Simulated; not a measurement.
Clean, relaxed (111̅) surface of CuO, space group C2/c (No. 15) (top face towards +c; atoms held fixed, by place in the list: 1, 2, 3, 4, 5):

```
CELL_PARAMETERS angstrom
2.89411 0.00000 0.00000
-0.01100 5.85667 0.00000
0.00000 0.00000 23.29080
ATOMIC_POSITIONS crystal
O 0.49608 0.55515 0.36495
Cu 0.99534 0.36620 0.39196
Cu 0.49534 0.86620 0.39196
O 0.49460 0.17724 0.41898
O 0.49297 0.79928 0.47299
Cu 0.99237 0.60807 0.49697
Cu 0.49253 0.10468 0.50134
O 0.49172 0.41782 0.51988
O 0.49109 0.05965 0.58643
Cu 0.99045 0.85495 0.60857
Cu 0.49047 0.37293 0.60634
O 0.48984 0.66840 0.63000
```

All numbers below come from DFT PBEsol, scalar-relativistic, plane waves, PAW. Settings: cutoff 420 eV, Γ-centred mesh 10×5×1 on the computed 12-atom cell, Gaussian smearing of 0.10 eV; no spin polarisation. The cell repeats along c with a dipole correction in the vacuum.

E_ads counts from the clean slab and the free adsorbate (spin-polarised where it has unpaired electrons); negative means bound. With the adsorbate the cell is lengthened along c to keep the vacuum.

Question: N (atom) is put at the top (O) at (0.49, 0.67) site, one adsorbate per 16.9 Å². What structure does it relax to?

Answer: E_ads = -3.03 eV. Contacts: N–O 1.29 Å, N–Cu 1.84 Å.

```yaml
crystal:
  lattice:
    - [2.89411, 0.00000, 0.00000]
    - [-0.01100, 5.85667, 0.00000]
    - [0.00000, 0.00000, 25.29080]
  atoms:
    - { symbol: O, position: [0.49608, 0.55515, 0.33609] }
    - { symbol: Cu, position: [0.99534, 0.36620, 0.36097] }
    - { symbol: Cu, position: [0.49534, 0.86620, 0.36097] }
    - { symbol: O, position: [0.49460, 0.17724, 0.38584] }
    - { symbol: O, position: [0.49297, 0.79928, 0.43558] }
    - { symbol: Cu, position: [0.99239, 0.61595, 0.46007] }
    - { symbol: Cu, position: [0.49282, 0.10250, 0.46230] }
    - { symbol: O, position: [0.49165, 0.41935, 0.48069] }
    - { symbol: O, position: [0.49238, 0.05505, 0.54087] }
    - { symbol: Cu, position: [0.99190, 0.86997, 0.56702] }
    - { symbol: Cu, position: [0.49157, 0.37175, 0.55435] }
    - { symbol: O, position: [0.49164, 0.65686, 0.59468] }
    - { symbol: N, position: [0.49136, 0.47468, 0.62321] }
```

Each end is the local minimum or symmetric point that its start leads to. The slab is only 6.3 Å thick, so the energies aren't converged with thickness.

Spin polarisation was left out, and a magnetic state may lie lower.

Wall times, where recorded: PBEsol single point, 35 s on one thread; PBEsol relaxation (3 runs, 12 to 13 atoms), 1.8 to 3.2 min each on 4 threads. They ran on Arm Neoverse V1 or Intel Xeon 6975P-C (Granite Rapids), where recorded. Launch command of the longest: `dft run input.yaml --threads 4 --pin off --max-ram 10240MiB --backend cpu --events-out ev --progress --plain --runs-dir out`. This isn't a like-for-like benchmark. Some hosts were shared with other jobs. The program was a development build.
